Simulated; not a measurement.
**MgAl₃: what symmetry allows forces and stress to be**

```
Mg Al
1.0
    -2.01148    2.01148    3.99010
     2.01148   -2.01148    3.99010
     2.01148    2.01148   -3.99010
Mg Al
1 3
Direct
  0.00616 0.00616 0.00000
  0.49668 0.49668 0.00000
  0.24858 0.74858 0.50000
  0.74858 0.24858 0.50000
```

Computed with DFT PBE, scalar-relativistic, plane waves, PAW.

Settings: cutoff 420 eV, Γ-centred mesh 14×14×14 on the computed 4-atom cell, Gaussian smearing of 0.10 eV; no spin polarisation.

This distorted cell has space group I4mm, with 8 operations.

**Question.** Without a calculation: in which directions can each atom feel a force?

**Answer.** A force must be left unchanged by every operation that keeps its atom in place, so it lies in the space that those operations leave fixed. Atoms that the group maps onto each other feel forces of one size.
```csv
atom,site symmetry,operations at the site,equivalent to atom,allowed force (Cartesian)
Mg1,4mm,8,1,"along (0.00, 0.00, 1.00)"
Al2,4mm,8,2,"along (0.00, 0.00, 1.00)"
Al3,2mm.,4,3,"along (0.00, 0.00, 1.00)"
Al4,2mm.,4,3,"along (0.00, 0.00, 1.00)"
```

That leaves 3 independent force components of 12, tied by 1 condition that the forces sum to zero, so 2 remain. A relaxation in this cell that keeps the symmetry moves the atoms in these directions alone.

**Question.** And the stress tensor?

**Answer.** It must be invariant under the point group, which leaves 2 independent components: yz, xz, xy vanish; xx = yy.

**Question.** Do the computed values obey this?

**Answer.** Yes. Forces (eV/Å):
```
Mg1  0.000  0.000 -0.398
Al2  0.000  0.000  0.049
Al3  0.000  0.000  0.175
Al4  0.000  0.000  0.175
```

Stress (GPa, compression positive, xx yy zz yz xz xy): 7.56 7.56 9.37 0.00 0.00 0.00. The program imposes the same operations on density, forces and stress, so this confirms the analysis and is no independent test of the calculation.

Time and hardware: the PBE single point behind this (4 atoms in its input) took 26 s on one thread (processor not recorded). The command was `dft run input.yaml --threads 1 --pin off --max-ram 1331MiB --backend cpu --events-out ev --progress --plain --runs-dir out`. The program was a development build.
